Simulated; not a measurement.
A crystal relaxed with r2SCAN in a plane-wave code has space group Fddd:1 (No. 70) and a = 6.013 Å, b = 9.815 Å, c = 11.870 Å.

| atom | site | x | y | z |
| --- | --- | --- | --- | --- |
| Cd | 16f | 0.7500 | 0.0657 | 0.2500 |
| Si | 8a | 0.7500 | 0.7500 | 0.2500 |
| Xx | 32h | 0.9056 | 0.8541 | 0.3238 |

The r2SCAN gap is indirect, 2.18 eV (Z–Γ (0.33 of the way from Z) to Γ), below the direct gap of 2.29 eV at Γ. HSE06 gives an indirect gap of 3.21 eV, from Z–Γ (0.33 of the way from Z) to Γ; the least direct gap is 3.32 eV at Γ. The PBE gap is indirect, 1.66 eV (Z–Γ (0.33 of the way from Z) to Γ), below the direct gap of 1.76 eV at Γ. Meshes: r2SCAN 6×6×6, HSE06 4×4×4, PBE 6×6×6. r2SCAN's ε∞ is 3.6, 3.5 and 3.8 along x, y and z.

**Question.** Which element is Xx?
A. Se
B. S
C. Te
D. O

**Answer.** D. Xx is O: Cd2SiO4 (Fddd) from a database structure. Around Cd lie 6 O at 2.20–2.44 Å; around Si lie 4 O at 1.64 Å; around O lie 1 Si at 1.64 Å and 3 Cd at 2.20–2.44 Å.

The values are computed, spin-unpolarised, and not measurements.

The runs are scalar-relativistic, without spin-orbit coupling.

Where an edge lies off the special points, it is a point of the mesh or the k point where a search put PBE's edge or least direct gap, reused for the other functionals, whose own edges may lie a little apart.

The meshes of the hybrids are coarse, so their gaps aren't converged to the digits shown.

For a response run the program warns that the ground state's bands aren't all converged, so ε∞ carries an extra error.

Time and hardware: 7 timed runs behind this (inputs of 14 atoms) needed 9.9 s to 4.3 min of wall time each (median 83 s), on one NVIDIA H100 GPU, with 2 threads of AMD EPYC 7R13 (Zen 3). Among them: PBE band structure, 9.9 s; r2SCAN single point, 20 s; r2SCAN relaxation, 35 s; PBE relaxation, 83 s; HSE06 single point, 2.1 min. Each time covers all that its run computed. The hosts were shared with other jobs. The program was a development build.
